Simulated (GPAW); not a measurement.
AgPt3 in GPAW: the effect of dispersion

AgPt3:

```xyz
4
Lattice="3.9000 0.0000 0.0000 0.0000 3.9000 0.0000 0.0000 0.0000 3.9000" Properties=species:S:1:pos:R:3 pbc="T T T"
Pt    1.9500    1.9500    0.0000
Pt    1.9500    0.0000    1.9500
Pt    0.0000    1.9500    1.9500
Ag    0.0000    0.0000    0.0000
```

Alike in all runs:

```yaml
Program: GPAW 26.7.0
Task: relaxation of cell and atoms
Functional: PBEsol
Potentials_or_basis: PAW data sets generated in the run's folder for this functional
Cutoff: 600 eV
Basis: pw
k_mesh: 6 × 6 × 6
Occupations: fermi-dirac, width 0.05 eV
Spin: no spin polarisation
```

Each run relaxes the cell or the atoms first.

```tsv
dispersion	relaxed volume (Å³/atom)
none	?
D3	14.83
D3(BJ)	14.83
D3(BJ)-ATM	14.96
D4	15.03
```

Problem. What does the run with dispersion none give?

Solution. Relaxed volume 15.29 Å³/atom.

Caveats: the real-space grid changes only in steps as the cell moves; pairwise dispersion overbinds metals, which lowers pressure and volume (some runs); the relaxation stopped at its first step, so nothing moved (some runs).

Timing: 5 timed runs behind this (inputs of 4 atoms) took 68 s to 3.2 min of wall time each (median 2.4 min), on one thread of Arm Neoverse V1. Of these: PBEsol+D3(BJ) cell relaxation, 68 s; PBEsol cell relaxation, 3.2 min. Each time covers all that its run computed. The hosts were shared, so the times are rough.
